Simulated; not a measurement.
Energy ranking of Li₂SiS₃ structures

All numbers below come from DFT PBE, scalar-relativistic, plane waves, PAW. All cells share a 420 eV cutoff and Γ-centred k meshes spaced at most about 0.3 Å⁻¹ (about 0.25 or finer for metals, 2π included). No spin polarisation.

Formation energies are uncorrected and refer to the elements' standard structures at the same level.

Temperature and zero-point effects are left out. Only the structures computed here compete, so a lower one can exist. No dispersion correction is applied, so the spacing and binding between layers, chains or molecules are poorly described (P-3m1), and this can change margins and order among such cells. Kohn–Sham gaps at this level usually fall short of measured ones. The zero gap of P-3m1, P6/mmm at 17.4 Å³/atom, P6/mmm at 16.6 Å³/atom may come from the functional, which often closes small gaps. The reference form of S is held partly by dispersion forces, which this level lacks.

Invented guesses and database cells were relaxed alike, and ends that match in structure were merged. ΔE counts from the first row. Coordination counts S atoms around Li and Si (those within 1.25 times the shortest such distance or 1.15 times the sum of covalent radii; the shortest distance is added where it is long for a bond). The ends were matched against large subsets of the Crystallography Open Database and the Materials Project, so a missing match doesn't prove that a structure is unreported.

```tsv
#	reached from	type and space group	atoms	Å³/atom	coordination	ΔE (meV/atom)	gap on mesh (eV)	in databases
1	a Materials Project cell	Cmc2_1 (No. 36)	12	19.9	Li 4, Si 4	0	3.18	Materials Project
2	close-packed anion layers stacked ABC	P-3m1 (No. 164)	6	16.9	Li 3, Si 6	277	0.00	no match
3	random cell	P6/mmm (No. 191)	6	17.4	Li 6, Si 6 from 2.8 Å	900	0.00	no match
4	YB2Ru3 type (P6/mmm)	P6/mmm (No. 191)	6	16.6	Li 6, Si 12 from 3.3 Å	1098	0.00	no match
```

The lowest: Space group Cmc2_1 (No. 36), orthorhombic, a = 11.678 Å, b = 6.804 Å, c = 6.016 Å. Around Li lie 4 S at 2.42–2.53 Å; Si has 4 S at 2.09–2.24 Å; S on a site of symmetry 1 has 1 Si at 2.09 Å and 3 Li at 2.42–2.45 Å; S on a site of symmetry m is surrounded by 2 Si at 2.21–2.24 Å and 2 Li at 2.53 Å. Its energy over the elements is −1.072 eV/atom. Whether it is stable depends on the other phases of the system, which aren't compared here. Materials Project cells can be hypothetical, and an observed structure of this formula, if there is one, may be missing.

Space group Cmc2_1 (No. 36). a = 11.678 Å, b = 6.804 Å, c = 6.016 Å, α = 90.00°, β = 90.00°, γ = 90.00°
| atom | site | symmetry | x | y | z |
| --- | --- | --- | --- | --- | --- |
| Li | 8b | 1 | 0.3347 | 0.1541 | 0.0101 |
| Si | 4a | m.. | 0.5000 | 0.6641 | 0.9962 |
| S | 8b | 1 | 0.3481 | 0.1927 | 0.4100 |
| S | 4a | m.. | 0.5000 | 0.6396 | 0.3683 |

The second: Space group P-3m1 (No. 164), trigonal, a = 3.447 Å, c = 9.862 Å. Li is surrounded by 3 S at 2.32 Å; Si has 6 S at 2.38 Å; S on a site of symmetry -3m has 6 Li at 2.32 Å; S on a site of symmetry 3m has 3 Si at 2.38 Å. Counting S atoms around Li and Si, the first has Li 4, Si 4 and the second has Li 3, Si 6. Cells relaxed within their symmetry can be saddle points.

Space group P-3m1 (No. 164). a = 3.447 Å, b = 3.447 Å, c = 9.862 Å, α = 90.00°, β = 90.00°, γ = 120.00°
```tsv
atom	site	symmetry	x	y	z
Li	2d	3m.	0.6667	0.3333	0.1218
Si	1b	-3m.	0.0000	0.0000	0.5000
S	1a	-3m.	0.0000	0.0000	0.0000
S	2d	3m.	0.3333	0.6667	0.3682
```

Some candidate types were left out of the draw beforehand, so a known form may be missing.
